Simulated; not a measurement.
# CdO2 (P-3m1): notebook

The runs below take CdO2 through single point, equation of state, with LDA.

All numbers are computed with an electronic-structure code; they aren't measurements. Logs are shortened: lines on timing, memory, paths and dates and some standing lists are left out, and cuts for length are marked.

## Step 1: Starting point

The structure is trigonal, space group P-3m1 (No. 164). Conventional cell: a = 3.476 Å, b = 3.476 Å, c = 4.148 Å, α = 90.00°, β = 90.00°, γ = 120.00°. Cd (site symmetry -3m) has 6 O at 2.25 Å as nearest neighbours. O (site symmetry 3m) is surrounded by 3 Cd at 2.25 Å.

The cell comes from a database or a generator and needn't be the stable form of this composition.

## Step 2: Single point, LDA, 13.60 Å³/atom (volume scaled by 0.94)

input.yaml

```yaml
crystal:
  lattice:
    - [3.4052662036, 0.0, 0.0]
    - [-1.7026331018, 2.9490470388, 0.0]
    - [0.0, 0.0, 4.0633976275]
  atoms:
    - { symbol: Cd, position: [0.0, 0.0, 0.0] }
    - { symbol: O, position: [0.3333333333, 0.6666666667, 0.244219] }
    - { symbol: O, position: [0.6666666667, 0.3333333333, 0.755781] }
kpoints:
  mp_grid: { grid: [9, 9, 7] }
scf:
  occupations: { method: fermi_dirac, width: 0.05 }
hamiltonian:
  xc: lda
  pseudopotentials: { kind: all_electron, lapw: { basis_error: 0.002 } }
output:
  forces: true
  stress: true
  eigenvalues: true
```

Potentials or basis: all-electron LAPW, scalar-relativistic.

Launch:

```
$ dft run input.yaml --threads 2 --pin off --max-ram 8192MiB --backend cpu --events-out ev --progress --plain --runs-dir out
```

The program printed:

```text
Warning: RAYON_NUM_THREADS=2 ignored (pool sized by the plan → 2); use --threads N
LAPW: plane waves up to 9.237 Å⁻¹, error target 2.0e-3 eV per atom; small_component_spin mean_spin; O in spheres of 0.975 Å, 8 of its electrons in bands, Dirac shells []; Cd in spheres of 1.228 Å, 30 of its electrons in bands, Dirac shells [] (how accurate: hamiltonian.pseudopotentials.lapw.basis_error, Limitations)
Engine: dft, aarch64-unknown-linux-gnu
Pseudopotentials: kind: all_electron
Pseudopotential: Cd, LAPW, valence charge 30, lapw/all_electron/scalar/gaussian/Cd, Koelling and Harmon's equation, gaussian nucleus
Pseudopotential: O, LAPW, valence charge 8, lapw/all_electron/scalar/gaussian/O, Koelling and Harmon's equation, gaussian nucleus
Functional definition: SPW92
  exchange = slater_x
  correlation = pw_c
Crystal: 3 atoms, lattice volume = 40.806 Å³
Basis set: ecut = 325.0892910310837 eV, 527 PW (Γ), exchange–correlation at level 2
Bands: 28, of which v1, the nominal top of the filled ones, is band 23 counted from 1 (22 counted from 0)
Symmetry: 12 space group operations
Space group: P-3m1 (ITA 164), of the structure as read, at distance tolerance 3.4e-5 Å
k-points: 69 of 567
Non-local potential: Cd, projectors of the file, none
Non-local potential: O, projectors of the file, none
Initial density: superposition of atomic densities (chi_scale 0.1, normalization cell, long waves kept (reshape's long-wave potential 0.04 eV rms))
Initial wavefunctions: plane waves of lowest kinetic energy (no species holds an atomic orbital)
Functional: x = slater, c = lda
iter 1 solved again at ethr=1.09e-2 eV; its pass at ethr=1.00e-1 eV (dr2=5.04e0 eV) is discarded
SCF iter   1: F=—  HF=-156168.045863 eV  |F-HF|=—  |Δ(HF+E_count)|=         —  Δρ=9.01e-2  dr2=5.03e0  ethr=1.09e-2  ⟨swp⟩=2.0  Hψ=11705  notcnv=0
preconditioner: auto → LDOS  [metal: Δε(μ)=0.021 eV  Ē_g=14.225 eV  σ=0.050 eV  W_gap=0.10  n_scr=20 (ndim 8)  ℏωp=28.5 eV  f_vac=0.146  D(μ)=3.21/eV (n_scr^D=40)  β→1.0]
SCF iter   2: F=—  HF=-156166.907572 eV  |F-HF|=—  |Δ(HF+E_count)|=    1.14e0  Δρ=4.24e-2  dr2=1.01e0  ethr=1.09e-2  ⟨swp⟩=2.0  Hψ=5452  notcnv=0
SCF iter   3: F=—  HF=-156166.509639 eV  |F-HF|=—  |Δ(HF+E_count)|=   3.98e-1  Δρ=3.43e-2  dr2=7.94e-1  ethr=2.20e-3  ⟨swp⟩=2.0  Hψ=5780  notcnv=0
iter 4 solved again at ethr=1.05e-4 eV; its pass at ethr=1.73e-3 eV (dr2=4.83e-2 eV) is discarded
SCF iter   4: F=—  HF=-156166.164426 eV  |F-HF|=—  |Δ(HF+E_count)|=   3.45e-1  Δρ=8.91e-3  dr2=4.81e-2  ethr=1.05e-4  ⟨swp⟩=2.0  Hψ=9642  notcnv=0  defer=1
SCF iter   5: F=—  HF=-156166.108715 eV  |F-HF|=—  |Δ(HF+E_count)|=         —  Δρ=1.89e-3  dr2=2.02e-3  ethr=1.05e-4  ⟨swp⟩=2.0  Hψ=5931  notcnv=0
the basis was enlarged: its passes take 21.6 KiB over the memory plan, 2 of 2 planned eigensolver slots
SCF iter   6: F=—  HF=-156166.107540 eV  |F-HF|=—  |Δ(HF+E_count)|=   1.17e-3  Δρ=4.77e-4  dr2=6.14e-5  ethr=4.40e-6  ⟨swp⟩=2.0  Hψ=5658  notcnv=0
SCF iter   7: F=—  HF=-156166.107540 eV  |F-HF|=—  |Δ(HF+E_count)|=   1.13e-7  Δρ=1.71e-4  dr2=5.86e-6  ethr=1.33e-7  ⟨swp⟩=3.0  Hψ=5932  notcnv=0
SCF iter   8: F=—  HF=-156166.107536 eV  |F-HF|=—  |Δ(HF+E_count)|=   4.51e-6  Δρ=4.48e-5  dr2=5.96e-7  ethr=1.27e-8  ⟨swp⟩=2.0  Hψ=5658  notcnv=0
SCF iter   9: F=-156166.107536 eV  HF=-156166.107536 eV  |F-HF|=4.94e-8  |Δ(HF+E_count)|=   3.36e-8  Δρ=6.84e-6  dr2=3.85e-8  ethr=1.29e-9  ⟨swp⟩=2.0  Hψ=5658  notcnv=0
SCF 1 converged in 9 iterations: F = -156166.107536 eV  dr2 = 3.85e-8
SCF converged after 9 iterations
Free energy (F): -156166.107536 eV
Harris-Foulkes:  -156166.107536 eV  (|F-HF|=4.94e-8)
Internal energy: -156166.071671 eV  (E = F + TS)
E sigma→0 (E₀):  -156166.089603 eV
Entropy (-TS):   -0.035864 eV (-11.955 meV/atom)
Fermi energy:    7.559083 eV
--- Per-component energies (eV) ---
  E_band       = -6262.061878
  E_kinetic    = 163334.656839
  E_xc         = -4504.447672
  E_electrostatic = -314996.280838  (all electrons and nuclei)
  E_smearing   = -0.035864  (= −TS)
  E_closure    = 0.000000  (closes the sum)
  E_atoms      = -156153.427865  (free atoms, spherical and without spin; not in F)
  Σ components = -156166.107536   (vs F -156166.107536, Δ=0.00e0)
  Basis errors (estimates in eV, not in F): energy 8.6e-4 per atom: plane waves 7.9e-4 (4.6e-4 summed), levels above the bands 2.3e-119, relativity 5.4e-9, radial functions 6.6e-5, core shells 2.6e-7; eigenvalues (radial functions only) 1.8e-5; not estimated: angular momenta, meshes, grids; target (lapw.basis_error) 2.0e-3; muffin-tin radii O 0.975 Å, Cd 1.228 Å
--- Forces (eV/Å), atoms counted from 1 ---
  atom   1  Cd    -0.00000000     0.00000000     0.00000000
  atom   2  O     -0.00000000     0.00000000    -0.17058592
  atom   3  O      0.00000000    -0.00000000     0.17058592
  max |Σ_I F_I| component: 1.39e-17 eV/Å
--- Stress (GPa, compression-positive) ---
      -11.043084      -0.000000      -0.000000
       -0.000000     -11.043084      -0.000000
       -0.000000      -0.000000     -10.389641
  P = ⅓ Tr σ = -10.8253 GPa (-108.253 kbar)
--- Band table (eV; the first three rows and the last of 69) ---
  k-point 0: bands = ["-493.9548", "-493.9548", "-380.7446", "-380.7443", "-380.7443", "-380.7129", "-380.7129", "-92.8424", "-53.9853", "-53.9853", "-53.9833", "-9.7266", "-8.0106", "-0.0024", "-0.0024", "0.4296", "1.1689", "1.1689", "5.2604", "6.4473", "6.4473", "7.5267", "7.5267", "7.5390", "10.9527", "15.8800", "21.2925", "21.2925"]
  k-point 1: bands = ["-493.9548", "-493.9548", "-380.7446", "-380.7443", "-380.7443", "-380.7129", "-380.7129", "-92.8424", "-53.9853", "-53.9853", "-53.9834", "-9.6667", "-8.0891", "0.0015", "0.0015", "0.4978", "1.1640", "1.1640", "5.2771", "6.3926", "6.3926", "7.2112", "7.5923", "7.5923", "11.3458", "15.7586", "21.3147", "21.3147"]
  k-point 2: bands = ["-493.9548", "-493.9548", "-380.7446", "-380.7443", "-380.7443", "-380.7129", "-380.7129", "-92.8424", "-53.9853", "-53.9853", "-53.9835", "-9.5055", "-8.2912", "0.0103", "0.0103", "0.6578", "1.1533", "1.1533", "5.3520", "6.2863", "6.2863", "6.5553", "7.7231", "7.7231", "12.2089", "15.3112", "21.3819", "21.3819"]
  k-point 68: bands = ["-493.9548", "-493.9548", "-380.7446", "-380.7443", "-380.7443", "-380.7129", "-380.7129", "-92.8419", "-53.9924", "-53.9924", "-53.9823", "-8.6799", "-8.6799", "0.6684", "0.6684", "1.2380", "1.2380", "1.2504", "3.7974", "4.8134", "4.8134", "5.2228", "7.8862", "7.8862", "15.8438", "16.8343", "19.3252", "19.3252"]
```

Wall time 10 s (2 threads of Arm Neoverse V2, shared host); peak memory 0.45 GiB.

What came out:

| Item | Value |
| --- | --- |
| Free energy | -156166.1075 eV |
| Pressure | -10.8 GPa |
| Largest force | 0.171 eV/Å |
| Band gap on the k mesh | none (metal or under the smearing width) |

## Step 3: Single point, LDA, 13.89 Å³/atom (volume scaled by 0.96)

input.yaml: that of step 2 with these lines changed.

```diff
@@ -2,5 +2,5 @@
   lattice:
-    - [3.4052662036, 0.0, 0.0]
-    - [-1.7026331018, 2.9490470388, 0.0]
-    - [0.0, 0.0, 4.0633976275]
+    - [3.4292477416, 0.0, 0.0]
+    - [-1.7146238708, 2.96981566, 0.0]
+    - [0.0, 0.0, 4.0920140466]
   atoms:
```

Potentials or basis: all-electron LAPW, scalar-relativistic.

Launch:

```
$ dft run input.yaml --threads 2 --pin off --max-ram 8192MiB --backend cpu --events-out ev --progress --plain --runs-dir out
```

Run time: 10 s. Hardware: 2 threads of Arm Neoverse V2, shared host; peak memory 0.45 GiB.

Results (log left out):

- Free energy: -156166.0445 eV
- Pressure: -12.4 GPa
- Largest force: 0.286 eV/Å
- Band gap on the k mesh: none (metal or under the smearing width)

## Step 4: Single point, LDA, 14.18 Å³/atom (volume scaled by 0.98)

input.yaml: that of step 3 with these lines changed.

```diff
@@ -2,5 +2,5 @@
   lattice:
-    - [3.4292477416, 0.0, 0.0]
-    - [-1.7146238708, 2.96981566, 0.0]
-    - [0.0, 0.0, 4.0920140466]
+    - [3.4528984734, 0.0, 0.0]
+    - [-1.7264492367, 2.9902977946, 0.0]
+    - [0.0, 0.0, 4.1202357249]
   atoms:
```

Launch:

```
$ dft run input.yaml --threads 2 --pin off --max-ram 8192MiB --backend cpu --events-out ev --progress --plain --runs-dir out
```

Wall time 10 s (2 threads of Arm Neoverse V2, shared host); peak memory 0.45 GiB.

It converged, with:

```
Free energy            : -156165.9736 eV
Pressure               : -13.7 GPa
Largest force          : 0.392 eV/Å
Band gap on the k mesh : none (metal or under the smearing width)
```

## Step 5: Single point, LDA, 14.47 Å³/atom

input.yaml: that of step 4 with these lines changed.

```diff
@@ -2,5 +2,5 @@
   lattice:
-    - [3.4528984734, 0.0, 0.0]
-    - [-1.7264492367, 2.9902977946, 0.0]
-    - [0.0, 0.0, 4.1202357249]
+    - [3.4762295762, 0.0, 0.0]
+    - [-1.7381147881, 3.0105031223, 0.0]
+    - [0.0, 0.0, 4.148076]
   atoms:
```

Launch:

```
$ dft run input.yaml --threads 2 --pin off --max-ram 8192MiB --backend cpu --events-out ev --progress --plain --runs-dir out
```

Wall time 11 s (2 threads of Arm Neoverse V2, shared host); peak memory 0.45 GiB.

It converged, with:

- Free energy: -156165.8960 eV
- Pressure: -14.9 GPa
- Largest force: 0.490 eV/Å
- Band gap on the k mesh: none (metal or under the smearing width)

## Step 6: Single point, LDA, 14.76 Å³/atom (volume scaled by 1.02)

input.yaml: that of step 5 with these lines changed.

```diff
@@ -2,5 +2,5 @@
   lattice:
-    - [3.4762295762, 0.0, 0.0]
-    - [-1.7381147881, 3.0105031223, 0.0]
-    - [0.0, 0.0, 4.148076]
+    - [3.499251635, 0.0, 0.0]
+    - [-1.7496258175, 3.0304408101, 0.0]
+    - [0.0, 0.0, 4.1755475026]
   atoms:
```

Potentials or basis: all-electron LAPW, scalar-relativistic.

Launch:

```
$ dft run input.yaml --threads 2 --pin off --max-ram 8192MiB --backend cpu --events-out ev --progress --plain --runs-dir out
```

Run time: 11 s. Hardware: 2 threads of Arm Neoverse V2, shared host; peak memory 0.44 GiB.

It converged, with:

```
Free energy            : -156165.8126 eV
Pressure               : -15.9 GPa
Largest force          : 0.580 eV/Å
Band gap on the k mesh : none (metal or under the smearing width)
```

## Step 7: Single point, LDA, 15.05 Å³/atom (volume scaled by 1.04)

input.yaml: that of step 6 with these lines changed.

```diff
@@ -2,5 +2,5 @@
   lattice:
-    - [3.499251635, 0.0, 0.0]
-    - [-1.7496258175, 3.0304408101, 0.0]
-    - [0.0, 0.0, 4.1755475026]
+    - [3.521974685, 0.0, 0.0]
+    - [-1.7609873425, 3.0501195486, 0.0]
+    - [0.0, 0.0, 4.2026622072]
   atoms:
```

Launch:

```
$ dft run input.yaml --threads 2 --pin off --max-ram 8192MiB --backend cpu --events-out ev --progress --plain --runs-dir out
```

Wall time 11 s (2 threads of Arm Neoverse V2, shared host); peak memory 0.44 GiB.

Results (log left out):

- Free energy: -156165.7242 eV
- Pressure: -16.7 GPa
- Largest force: 0.663 eV/Å
- Band gap on the k mesh: none (metal or under the smearing width)

## Step 8: Single point, LDA, 15.34 Å³/atom (volume scaled by 1.06)

input.yaml: that of step 7 with these lines changed.

```diff
@@ -2,5 +2,5 @@
   lattice:
-    - [3.521974685, 0.0, 0.0]
-    - [-1.7609873425, 3.0501195486, 0.0]
-    - [0.0, 0.0, 4.2026622072]
+    - [3.5444082496, 0.0, 0.0]
+    - [-1.7722041248, 3.0695475854, 0.0]
+    - [0.0, 0.0, 4.229431478]
   atoms:
```

Launch:

```
$ dft run input.yaml --threads 2 --pin off --max-ram 8192MiB --backend cpu --events-out ev --progress --plain --runs-dir out
```

It took 11 s on 2 threads of Arm Neoverse V2, shared host; peak memory 0.44 GiB.

The run converged. Its results:

```yaml
Free_energy: -156165.6316 eV
Pressure: -17.4 GPa
Largest_force: 0.739 eV/Å
Band_gap_on_the_k_mesh: none (metal or under the smearing width)
```

## Step 9: Equation of state, LDA

Potentials or basis: all-electron LAPW, scalar-relativistic.

This step only gathers the single runs of the series.

What came out:

- Equilibrium volume: 12.29 Å³/atom (rough: see the caveat)
- Bulk modulus at fixed shape and positions: 138 GPa (rough)

Energy against volume, from the lowest point:
| volume (Å³/atom) | energy (meV/atom) |
| --- | --- |
| 13.602 | 0.00 |
| 13.891 | 21.00 |
| 14.181 | 44.63 |
| 14.470 | 70.51 |
| 14.760 | 98.33 |
| 15.049 | 127.79 |
| 15.338 | 158.66 |

Caveat: the minimum lies near or beyond the end of the volumes run; the cell was scaled at fixed shape and fractional positions, which overstates the stiffness of a crystal with free parameters, most of all of layers and chains.
